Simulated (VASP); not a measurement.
# Sc (P-1) in VASP: further runs, part 5 of 7

VASP 6.6.1. Earlier steps stand in the parts before.

**65. Equation of state, PBEsol, 25.08 Å³/atom**

Contents of INCAR:

```
PREC = Accurate
ENCUT = 200
EDIFF = 1E-6
ISMEAR = 1
SIGMA = 0.2
LREAL = F
LASPH = T
NELM = 100
ALGO = Normal
ISIF = 2
LWAVE = F
LCHARG = F
GGA = PS
ADDGRID = F
```

Contents of KPOINTS:

```
Automatic mesh
0
Gamma
  9 9 9
```

Contents of POSCAR:

```
Sc
1.0
    3.2336663350      0.0000000000      0.0000000000
    1.5169811594      2.8723022436      0.0000000000
    1.5643311917      0.9356201402      2.7006600029
Sc
1
Direct
    0.0000000000      0.0000000000      0.0000000000
```

The run is started by

```bash
cat potpaw_PBE.64/Sc_sv/POTCAR > POTCAR
mpirun -np 1 vasp_std > vasp.out
```

Wall time 6.3 s (1 thread of Intel Xeon 6975P-C (Granite Rapids), shared host); peak memory 0.12 GiB.

The run converged, but a check on its numbers failed (symmetry, net force, bounds or a known fault of this set-up), so they aren't taken as properties of the crystal.

Caveat: the cutoff lies under the usual one of these potentials, so the numbers hold a large basis-set error; the PAW data sets were made with another functional, which shifts forces and pressure a little.

**66. Equation of state, PBEsol, 23.62 Å³/atom**

Edit INCAR of step 65 so:

```diff
@@ -1,3 +1,3 @@
 PREC = Accurate
-ENCUT = 200
+ENCUT = 500
 EDIFF = 1E-6
```

Contents of KPOINTS:

```
Automatic mesh
0
Gamma
  6 6 6
```

Contents of POSCAR:

```
Sc
1.0
    3.1696164235      0.0000000000      0.0000000000
    1.4869339934      2.8154099469      0.0000000000
    1.5333461536      0.9170881146      2.6471674603
Sc
1
Direct
    0.0000000000      0.0000000000      0.0000000000
```

Potentials or basis: VASP PAW PBE potentials, release 64 (Sc_sv).

The run is started by

```bash
cat potpaw_PBE.64/Sc_sv/POTCAR > POTCAR
mpirun -np 1 vasp_std > vasp.out
```

Run time: 7.6 s. Hardware: 1 thread of Intel Xeon 6975P-C (Granite Rapids), shared host; peak memory 0.15 GiB.

The run converged, but some of its settings lie outside the range that counts as converged, so its numbers aren't taken as properties of the crystal.

Results:

```yaml
Free_energy: -6.5629 eV
Pressure: 0.0 GPa
Band_gap_on_the_k_mesh: none (metal or under the smearing width)
```

Caveat: the k mesh is coarse (spacing up to 0.40 Å⁻¹), so the values aren't converged; the PAW data sets were made with another functional, which shifts forces and pressure a little.

**67. Equation of state, PBEsol, 25.08 Å³/atom**

INCAR is that of step 66.

KPOINTS is that of step 66.

Contents of POSCAR:

```
Sc
1.0
    3.2336663350      0.0000000000      0.0000000000
    1.5169811594      2.8723022436      0.0000000000
    1.5643311917      0.9356201402      2.7006600029
Sc
1
Direct
    0.0000000000      0.0000000000      0.0000000000
```

The run is started by

```bash
cat potpaw_PBE.64/Sc_sv/POTCAR > POTCAR
mpirun -np 1 vasp_std > vasp.out
```

It took 7.6 s on 1 thread of Intel Xeon 6975P-C (Granite Rapids), shared host; peak memory 0.15 GiB.

The run converged, but some of its settings lie outside the range that counts as converged, so its numbers aren't taken as properties of the crystal.

What came out:

| Property | Result |
| --- | --- |
| Free energy | -6.5489 eV |
| Pressure | -3.1 GPa |
| Band gap on the k mesh | none (metal or under the smearing width) |

Caveat: the k mesh is coarse (spacing up to 0.39 Å⁻¹), so the values aren't converged; the PAW data sets were made with another functional, which shifts forces and pressure a little.

**68. Equation of state, PBEsol, 23.62 Å³/atom**

Edit INCAR of step 67 so:

```diff
@@ -1,3 +1,3 @@
 PREC = Accurate
-ENCUT = 500
+ENCUT = 200
 EDIFF = 1E-6
```

Contents of KPOINTS:

```
Automatic mesh
0
Gamma
  10 10 10
```

Contents of POSCAR:

```
Sc
1.0
    3.1696164235      0.0000000000      0.0000000000
    1.4869339934      2.8154099469      0.0000000000
    1.5333461536      0.9170881146      2.6471674603
Sc
1
Direct
    0.0000000000      0.0000000000      0.0000000000
```

The run is started by

```bash
cat potpaw_PBE.64/Sc_sv/POTCAR > POTCAR
mpirun -np 1 vasp_std > vasp.out
```

Run time: 9.6 s. Hardware: 1 thread of Intel Xeon 6975P-C (Granite Rapids), shared host; peak memory 0.13 GiB.

The run converged, but a check on its numbers failed (symmetry, net force, bounds or a known fault of this set-up), so they aren't taken as properties of the crystal.

Caveat: the cutoff lies under the usual one of these potentials, so the numbers hold a large basis-set error; the PAW data sets were made with another functional, which shifts forces and pressure a little.

**69. Equation of state, PBEsol, 25.08 Å³/atom**

INCAR is that of step 68.

KPOINTS is that of step 68.

Contents of POSCAR:

```
Sc
1.0
    3.2336663350      0.0000000000      0.0000000000
    1.5169811594      2.8723022436      0.0000000000
    1.5643311917      0.9356201402      2.7006600029
Sc
1
Direct
    0.0000000000      0.0000000000      0.0000000000
```

Potentials or basis: VASP PAW PBE potentials, release 64 (Sc_sv).

The run is started by

```bash
cat potpaw_PBE.64/Sc_sv/POTCAR > POTCAR
mpirun -np 1 vasp_std > vasp.out
```

Run time: 9.2 s. Hardware: 1 thread of Intel Xeon 6975P-C (Granite Rapids), shared host; peak memory 0.14 GiB.

The run converged, but a check on its numbers failed (symmetry, net force, bounds or a known fault of this set-up), so they aren't taken as properties of the crystal.

Caveat: the cutoff lies under the usual one of these potentials, so the numbers hold a large basis-set error; the PAW data sets were made with another functional, which shifts forces and pressure a little.

**70. Equation of state, PBEsol, 23.62 Å³/atom**

Edit INCAR of step 69 so:

```diff
@@ -1,3 +1,3 @@
 PREC = Accurate
-ENCUT = 200
+ENCUT = 600
 EDIFF = 1E-6
```

Contents of KPOINTS:

```
Automatic mesh
0
Gamma
  6 6 6
```

Contents of POSCAR:

```
Sc
1.0
    3.1696164235      0.0000000000      0.0000000000
    1.4869339934      2.8154099469      0.0000000000
    1.5333461536      0.9170881146      2.6471674603
Sc
1
Direct
    0.0000000000      0.0000000000      0.0000000000
```

The run is started by

```bash
cat potpaw_PBE.64/Sc_sv/POTCAR > POTCAR
mpirun -np 1 vasp_std > vasp.out
```

Run time: 13 s. Hardware: 1 thread of Intel Xeon 6975P-C (Granite Rapids), shared host; peak memory 0.17 GiB.

The run converged, but some of its settings lie outside the range that counts as converged, so its numbers aren't taken as properties of the crystal.

What came out:

| Property | Result |
| --- | --- |
| Free energy | -6.5635 eV |
| Pressure | 0.0 GPa |
| Band gap on the k mesh | none (metal or under the smearing width) |

Caveat: the k mesh is coarse (spacing up to 0.40 Å⁻¹), so the values aren't converged; the PAW data sets were made with another functional, which shifts forces and pressure a little.

**71. Equation of state, PBEsol, 25.08 Å³/atom**

INCAR is that of step 70.

KPOINTS is that of step 70.

Contents of POSCAR:

```
Sc
1.0
    3.2336663350      0.0000000000      0.0000000000
    1.5169811594      2.8723022436      0.0000000000
    1.5643311917      0.9356201402      2.7006600029
Sc
1
Direct
    0.0000000000      0.0000000000      0.0000000000
```

The run is started by

```bash
cat potpaw_PBE.64/Sc_sv/POTCAR > POTCAR
mpirun -np 1 vasp_std > vasp.out
```

Run time: 15 s. Hardware: 1 thread of Intel Xeon 6975P-C (Granite Rapids), shared host; peak memory 0.17 GiB.

These settings aren't checked as converged: the numbers below hold their error.

Results:

```
Free energy            : -6.5495 eV
Pressure               : -3.0 GPa
Band gap on the k mesh : none (metal or under the smearing width)
```

Caveat: the k mesh is coarse (spacing up to 0.39 Å⁻¹), so the values aren't converged; the PAW data sets were made with another functional, which shifts forces and pressure a little.

**72. Equation of state, PBEsol, 23.62 Å³/atom**

Edit INCAR of step 71 so:

```diff
@@ -1,3 +1,3 @@
 PREC = Accurate
-ENCUT = 600
+ENCUT = 300
 EDIFF = 1E-6
```

Contents of KPOINTS:

```
Automatic mesh
0
Gamma
  9 9 9
```

Contents of POSCAR:

```
Sc
1.0
    3.1696164235      0.0000000000      0.0000000000
    1.4869339934      2.8154099469      0.0000000000
    1.5333461536      0.9170881146      2.6471674603
Sc
1
Direct
    0.0000000000      0.0000000000      0.0000000000
```

Potentials or basis: VASP PAW PBE potentials, release 64 (Sc_sv).

The run is started by

```bash
cat potpaw_PBE.64/Sc_sv/POTCAR > POTCAR
mpirun -np 1 vasp_std > vasp.out
```

Wall time 13 s (1 thread of Intel Xeon 6975P-C (Granite Rapids), shared host); peak memory 0.14 GiB.

The run converged, but some of its settings lie outside the range that counts as converged, so its numbers aren't taken as properties of the crystal.

What came out:

```
Free energy            : -6.5580 eV
Pressure               : -0.6 GPa
Band gap on the k mesh : none (metal or under the smearing width)
```

Caveat: the PAW data sets were made with another functional, which shifts forces and pressure a little.

**73. Equation of state, PBEsol, 25.08 Å³/atom**

INCAR is that of step 72.

KPOINTS is that of step 72.

Contents of POSCAR:

```
Sc
1.0
    3.2336663350      0.0000000000      0.0000000000
    1.5169811594      2.8723022436      0.0000000000
    1.5643311917      0.9356201402      2.7006600029
Sc
1
Direct
    0.0000000000      0.0000000000      0.0000000000
```

The run is started by

```bash
cat potpaw_PBE.64/Sc_sv/POTCAR > POTCAR
mpirun -np 1 vasp_std > vasp.out
```

Wall time 15 s (1 thread of Intel Xeon 6975P-C (Granite Rapids), shared host); peak memory 0.14 GiB.

The run converged, but some of its settings lie outside the range that counts as converged, so its numbers aren't taken as properties of the crystal.

Results:

```yaml
Free_energy: -6.5440 eV
Pressure: -3.5 GPa
Band_gap_on_the_k_mesh: none (metal or under the smearing width)
```

Caveat: the PAW data sets were made with another functional, which shifts forces and pressure a little.

**74. Equation of state, PBEsol, 23.62 Å³/atom**

Edit INCAR of step 73 so:

```diff
@@ -1,3 +1,3 @@
 PREC = Accurate
-ENCUT = 300
+ENCUT = 350
 EDIFF = 1E-6
```

KPOINTS is that of step 73.

Contents of POSCAR:

```
Sc
1.0
    3.1696164235      0.0000000000      0.0000000000
    1.4869339934      2.8154099469      0.0000000000
    1.5333461536      0.9170881146      2.6471674603
Sc
1
Direct
    0.0000000000      0.0000000000      0.0000000000
```

The run is started by

```bash
cat potpaw_PBE.64/Sc_sv/POTCAR > POTCAR
mpirun -np 1 vasp_std > vasp.out
```

Wall time 16 s (1 thread of Intel Xeon 6975P-C (Granite Rapids), shared host); peak memory 0.15 GiB.

The run converged, but some of its settings lie outside the range that counts as converged, so its numbers aren't taken as properties of the crystal.

Results:

| Quantity | Value |
| --- | --- |
| Free energy | -6.5570 eV |
| Pressure | -0.4 GPa |
| Band gap on the k mesh | none (metal or under the smearing width) |

Caveat: the PAW data sets were made with another functional, which shifts forces and pressure a little.

**75. Equation of state, PBEsol, 25.08 Å³/atom**

INCAR is that of step 74.

KPOINTS is that of step 74.

Contents of POSCAR:

```
Sc
1.0
    3.2336663350      0.0000000000      0.0000000000
    1.5169811594      2.8723022436      0.0000000000
    1.5643311917      0.9356201402      2.7006600029
Sc
1
Direct
    0.0000000000      0.0000000000      0.0000000000
```

Potentials or basis: VASP PAW PBE potentials, release 64 (Sc_sv).

The run is started by

```bash
cat potpaw_PBE.64/Sc_sv/POTCAR > POTCAR
mpirun -np 1 vasp_std > vasp.out
```

It took 16 s on 1 thread of Intel Xeon 6975P-C (Granite Rapids), shared host; peak memory 0.16 GiB.

These settings aren't checked as converged: the numbers below hold their error.

What came out:

- Free energy: -6.5430 eV
- Pressure: -3.3 GPa
- Band gap on the k mesh: none (metal or under the smearing width)

Caveat: the PAW data sets were made with another functional, which shifts forces and pressure a little.

**76. Equation of state, PBEsol, 23.62 Å³/atom**

Edit INCAR of step 75 so:

```diff
@@ -1,3 +1,3 @@
 PREC = Accurate
-ENCUT = 350
+ENCUT = 300
 EDIFF = 1E-6
```

Contents of KPOINTS:

```
Automatic mesh
0
Gamma
  10 10 10
```

Contents of POSCAR:

```
Sc
1.0
    3.1696164235      0.0000000000      0.0000000000
    1.4869339934      2.8154099469      0.0000000000
    1.5333461536      0.9170881146      2.6471674603
Sc
1
Direct
    0.0000000000      0.0000000000      0.0000000000
```

The run is started by

```bash
cat potpaw_PBE.64/Sc_sv/POTCAR > POTCAR
mpirun -np 1 vasp_std > vasp.out
```

It took 19 s on 1 thread of Intel Xeon 6975P-C (Granite Rapids), shared host; peak memory 0.16 GiB.

These settings aren't checked as converged: the numbers below hold their error.

Results:

* Free energy: -6.5532 eV
* Pressure: -0.5 GPa
* Band gap on the k mesh: none (metal or under the smearing width)

Caveat: the PAW data sets were made with another functional, which shifts forces and pressure a little.

**77. Equation of state, PBEsol, 25.08 Å³/atom**

INCAR is that of step 76.

KPOINTS is that of step 76.

Contents of POSCAR:

```
Sc
1.0
    3.2336663350      0.0000000000      0.0000000000
    1.5169811594      2.8723022436      0.0000000000
    1.5643311917      0.9356201402      2.7006600029
Sc
1
Direct
    0.0000000000      0.0000000000      0.0000000000
```

The run is started by

```bash
cat potpaw_PBE.64/Sc_sv/POTCAR > POTCAR
mpirun -np 1 vasp_std > vasp.out
```

Wall time 19 s (1 thread of Intel Xeon 6975P-C (Granite Rapids), shared host); peak memory 0.16 GiB.

These settings aren't checked as converged: the numbers below hold their error.

What came out:

```
Free energy            : -6.5397 eV
Pressure               : -3.4 GPa
Band gap on the k mesh : none (metal or under the smearing width)
```

Caveat: the PAW data sets were made with another functional, which shifts forces and pressure a little.

**78. Equation of state, PBEsol, 23.62 Å³/atom**

Edit INCAR of step 77 so:

```diff
@@ -1,3 +1,3 @@
 PREC = Accurate
-ENCUT = 300
+ENCUT = 400
 EDIFF = 1E-6
```

Contents of KPOINTS:

```
Automatic mesh
0
Gamma
  9 9 9
```

Contents of POSCAR:

```
Sc
1.0
    3.1696164235      0.0000000000      0.0000000000
    1.4869339934      2.8154099469      0.0000000000
    1.5333461536      0.9170881146      2.6471674603
Sc
1
Direct
    0.0000000000      0.0000000000      0.0000000000
```

Potentials or basis: VASP PAW PBE potentials, release 64 (Sc_sv).

The run is started by

```bash
cat potpaw_PBE.64/Sc_sv/POTCAR > POTCAR
mpirun -np 1 vasp_std > vasp.out
```

It took 18 s on 1 thread of Intel Xeon 6975P-C (Granite Rapids), shared host; peak memory 0.18 GiB.

These settings aren't checked as converged: the numbers below hold their error.

Results:

```yaml
Free_energy: -6.5570 eV
Pressure: -0.2 GPa
Band_gap_on_the_k_mesh: none (metal or under the smearing width)
```

Caveat: the PAW data sets were made with another functional, which shifts forces and pressure a little.

**79. Equation of state, PBEsol, 25.08 Å³/atom**

INCAR is that of step 78.

KPOINTS is that of step 78.

Contents of POSCAR:

```
Sc
1.0
    3.2336663350      0.0000000000      0.0000000000
    1.5169811594      2.8723022436      0.0000000000
    1.5643311917      0.9356201402      2.7006600029
Sc
1
Direct
    0.0000000000      0.0000000000      0.0000000000
```

The run is started by

```bash
cat potpaw_PBE.64/Sc_sv/POTCAR > POTCAR
mpirun -np 1 vasp_std > vasp.out
```

Wall time 19 s (1 thread of Intel Xeon 6975P-C (Granite Rapids), shared host); peak memory 0.18 GiB.

The run converged, but some of its settings lie outside the range that counts as converged, so its numbers aren't taken as properties of the crystal.

What came out:

```yaml
Free_energy: -6.5430 eV
Pressure: -3.1 GPa
Band_gap_on_the_k_mesh: none (metal or under the smearing width)
```

Caveat: the PAW data sets were made with another functional, which shifts forces and pressure a little.

**80. Equation of state, PBEsol, 23.62 Å³/atom**

Edit INCAR of step 79 so:

```diff
@@ -1,3 +1,3 @@
 PREC = Accurate
-ENCUT = 400
+ENCUT = 900
 EDIFF = 1E-6
```

Contents of KPOINTS:

```
Automatic mesh
0
Gamma
  6 6 6
```

Contents of POSCAR:

```
Sc
1.0
    3.1696164235      0.0000000000      0.0000000000
    1.4869339934      2.8154099469      0.0000000000
    1.5333461536      0.9170881146      2.6471674603
Sc
1
Direct
    0.0000000000      0.0000000000      0.0000000000
```

The run is started by

```bash
cat potpaw_PBE.64/Sc_sv/POTCAR > POTCAR
mpirun -np 1 vasp_std > vasp.out
```

It took 15 s on 1 thread of Intel Xeon 6975P-C (Granite Rapids), shared host; peak memory 0.21 GiB.

These settings aren't checked as converged: the numbers below hold their error.

What came out:

```yaml
Free_energy: -6.5635 eV
Pressure: 0.0 GPa
Band_gap_on_the_k_mesh: none (metal or under the smearing width)
```

Caveat: the k mesh is coarse (spacing up to 0.40 Å⁻¹), so the values aren't converged; the PAW data sets were made with another functional, which shifts forces and pressure a little.

**81. Equation of state, PBEsol, 25.08 Å³/atom**

INCAR is that of step 80.

KPOINTS is that of step 80.

Contents of POSCAR:

```
Sc
1.0
    3.2336663350      0.0000000000      0.0000000000
    1.5169811594      2.8723022436      0.0000000000
    1.5643311917      0.9356201402      2.7006600029
Sc
1
Direct
    0.0000000000      0.0000000000      0.0000000000
```

Potentials or basis: VASP PAW PBE potentials, release 64 (Sc_sv).

The run is started by

```bash
cat potpaw_PBE.64/Sc_sv/POTCAR > POTCAR
mpirun -np 1 vasp_std > vasp.out
```

Wall time 16 s (1 thread of Intel Xeon 6975P-C (Granite Rapids), shared host); peak memory 0.21 GiB.

These settings aren't checked as converged: the numbers below hold their error.

Results:

```
Free energy            : -6.5495 eV
Pressure               : -3.0 GPa
Band gap on the k mesh : none (metal or under the smearing width)
```

Caveat: the k mesh is coarse (spacing up to 0.39 Å⁻¹), so the values aren't converged; the PAW data sets were made with another functional, which shifts forces and pressure a little.

**82. Equation of state, PBEsol, 23.62 Å³/atom**

Edit INCAR of step 81 so:

```diff
@@ -1,3 +1,3 @@
 PREC = Accurate
-ENCUT = 900
+ENCUT = 350
 EDIFF = 1E-6
```

Contents of KPOINTS:

```
Automatic mesh
0
Gamma
  10 10 10
```

Contents of POSCAR:

```
Sc
1.0
    3.1696164235      0.0000000000      0.0000000000
    1.4869339934      2.8154099469      0.0000000000
    1.5333461536      0.9170881146      2.6471674603
Sc
1
Direct
    0.0000000000      0.0000000000      0.0000000000
```

The run is started by

```bash
cat potpaw_PBE.64/Sc_sv/POTCAR > POTCAR
mpirun -np 1 vasp_std > vasp.out
```

It took 22 s on 1 thread of Intel Xeon 6975P-C (Granite Rapids), shared host; peak memory 0.17 GiB.

The run converged, but some of its settings lie outside the range that counts as converged, so its numbers aren't taken as properties of the crystal.

What came out:

* Free energy: -6.5523 eV
* Pressure: -0.3 GPa
* Band gap on the k mesh: none (metal or under the smearing width)

Caveat: the PAW data sets were made with another functional, which shifts forces and pressure a little.

(Part 5 of 7 ends here.)
